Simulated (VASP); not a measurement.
The system is MgBr2.

```
CELL_PARAMETERS angstrom
3.75851 0.00000 0.00000
-1.87925 3.25496 0.00000
0.00000 0.00000 6.17540
ATOMIC_POSITIONS crystal
Br 0.66667 0.33333 0.75000
Br 0.33333 0.66667 0.25000
Mg 0.00000 0.00000 0.00000
```

The cell isn't the ideal one: volume scaled by 0.96.

| Property | Result |
| --- | --- |
| Program | VASP 6.6.1 |
| Task | relaxation of cell and atoms |
| Functional | PBE |
| Dispersion | ULG |
| Potentials or basis | VASP PAW PBE potentials, release 64 (Br, Mg_pv) |
| Cutoff | 600 eV |
| k mesh | 8 × 8 × 5 |
| Occupations | fermi-dirac, width 0.05 eV |
| Spin | no spin polarisation |

At the start: pressure 1.7 GPa; volume 25.18 Å³/atom.

How do energy, volume and symmetry change on relaxing?

Over 13 steps the energy falls by 17.0 meV/atom and the volume is 28.34 Å³/atom (+12.5 %); space group P-3m1 (No. 164, to 0.05 Å).

The path:
```tsv
step	energy change (eV)	largest force (eV/Å)	pressure (GPa)	volume (Å³)
1	0.0000	0.1495	1.74	75.55
2	-0.0229	0.2724	0.20	78.57
3	-0.0242	0.3190	-0.42	79.83
4	-0.0243	0.3086	-0.25	79.55
5	-0.0332	0.2012	-0.10	79.90
6	-0.0384	0.0290	0.19	80.47
7	-0.0417	0.0279	0.09	81.14
8	-0.0477	0.0298	-0.15	83.03
9	-0.0489	0.0459	-0.48	86.81
10	-0.0496	0.0349	-0.38	85.49
11	-0.0490	0.0964	0.50	84.49
12	-0.0509	0.0238	0.00	85.04
13	-0.0510	0.0029	-0.01	85.03
```

Final structure:
```yaml
crystal:
  lattice:
    - [3.85459, 0.00000, 0.00000]
    - [-1.92730, 3.33818, 0.00000]
    - [0.00000, 0.00000, 6.60794]
  atoms:
    - { symbol: Br, position: [0.66667, 0.33333, 0.77170] }
    - { symbol: Br, position: [0.33333, 0.66667, 0.22830] }
    - { symbol: Mg, position: [0.00000, 0.00000, 0.00000] }
```

Run time: the VASP run behind this (3 atoms in its input) took 5.8 min of wall time on one MPI rank of Intel Xeon Platinum 8488C (Sapphire Rapids). The host was shared with other jobs, which can slow a run.
